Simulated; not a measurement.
BiRh:

```xyz
4
Lattice="4.0940 0.0000 0.0000 -2.0470 3.5455 0.0000 0.0000 0.0000 5.6630" Properties=species:S:1:pos:R:3 pbc="T T T"
Bi    2.0470    1.1818    4.2473
Bi    0.0000    2.3637    1.4158
Rh    0.0000    0.0000    2.8315
Rh    0.0000    0.0000    0.0000
```

Base run:

```yaml
Program: an electronic-structure code
Functional: r2SCAN
Potentials_or_basis: all-electron LAPW, scalar-relativistic
Cutoff: 250 eV (chosen from the basis error)
Basis_error_allowed: 0.002 eV/atom
k_mesh: 8 × 8 × 5
Occupations: fermi-dirac, width 0.05 eV
Spin: no spin polarisation
```

Its results: pressure 3.0 GPa.

**Question.** The run is repeated on the same cell with these changes: functional from r2SCAN to PBEsol. What comes out?

**Answer.** Pressure 0.4 GPa.

Time and hardware: of two timed runs behind this (inputs of 4 atoms), the shorter took 61 s of wall time and the longer 81 s, on 2 threads of Intel Xeon at 2.5 GHz (Skylake/Cascade Lake). The hosts were shared, and the program was a development build.
